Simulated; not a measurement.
Rb3PtH5 (P4/mbm) from a database of computed structures, relaxed with r2SCAN. Space group P4/mbm (No. 127), tetragonal; conventional cell a = 7.738 Å, c = 5.947 Å, 19.78 Å³ an atom. Rb has 2 H at 2.97 Å; Rb has 8 H at 2.83–2.96 Å; H has 6 Rb at 2.83–2.97 Å; H has 1 Pt at 1.65 Å and 3 Rb at 2.91–2.96 Å; Pt has 4 H at 1.65 Å.

4 runs of the program on this cell differ in the functional (and in the settings that go with it). Levels are in eV from each run's valence top; v1 is the last filled band, c1 the first empty one.

Run A, mean stress +0.4 GPa (compression positive):
```tsv
point	v4	v3	v2	v1	c1	c2
Γ	-1.24	-0.91	-0.90	-0.39	5.04	5.04
X	-0.93	-0.93	-0.76	-0.76	4.51	4.51
M	-0.89	-0.89	-0.81	-0.81	4.45	4.45
```

Run B, mean stress 0.0 GPa (compression positive):
```tsv
point	v4	v3	v2	v1	c1	c2
Γ	-1.03	-0.81	-0.80	-0.35	3.64	3.64
X	-0.83	-0.83	-0.69	-0.69	3.13	3.13
M	-0.77	-0.77	-0.76	-0.76	3.05	3.05
```

Run C, mean stress +1.0 GPa (compression positive):
```tsv
point	v4	v3	v2	v1	c1	c2
Γ	-1.01	-0.81	-0.80	-0.36	3.28	3.28
X	-0.84	-0.84	-0.69	-0.69	2.78	2.78
M	-0.77	-0.77	-0.76	-0.76	2.71	2.71
```

Run D, mean stress +0.4 GPa (compression positive):
```tsv
point	v4	v3	v2	v1	c1	c2
Γ	-1.24	-0.90	-0.89	-0.38	4.31	4.31
X	-0.92	-0.92	-0.75	-0.75	3.79	3.79
M	-0.88	-0.88	-0.80	-0.80	3.72	3.72
```

Problem. Match the runs to PBE, r2SCAN, HSE06, PBE0.

Solution. A is PBE0, B is r2SCAN, C is PBE, D is HSE06. In order of the gap: PBE 2.67, r2SCAN 3.02, HSE06 3.68, PBE0 4.40 eV. The stress vanishes for r2SCAN, which relaxed the cell.

The values are computed, spin-unpolarised, and not measurements.

No spin-orbit coupling is included; it can move band edges with weight on the heavy atoms by tenths of an eV.

The program warns that its thresholds are loose for a hybrid's stress.

The meshes of the hybrids are coarse, so their gaps aren't converged to the digits shown.

Wall-clock times with 18 atoms in the input: r2SCAN single point, 42 s; PBE band structure, 43 s; PBE0 single point, 52 s; r2SCAN relaxation, 54 s; PBE relaxation, 73 s; HSE06 single point, 2.4 min. They ran on one NVIDIA H100 GPU, with 4 threads of AMD EPYC 7R13 (Zen 3). Each time covers all that its run computed. The hosts were shared, and the program was a development build.
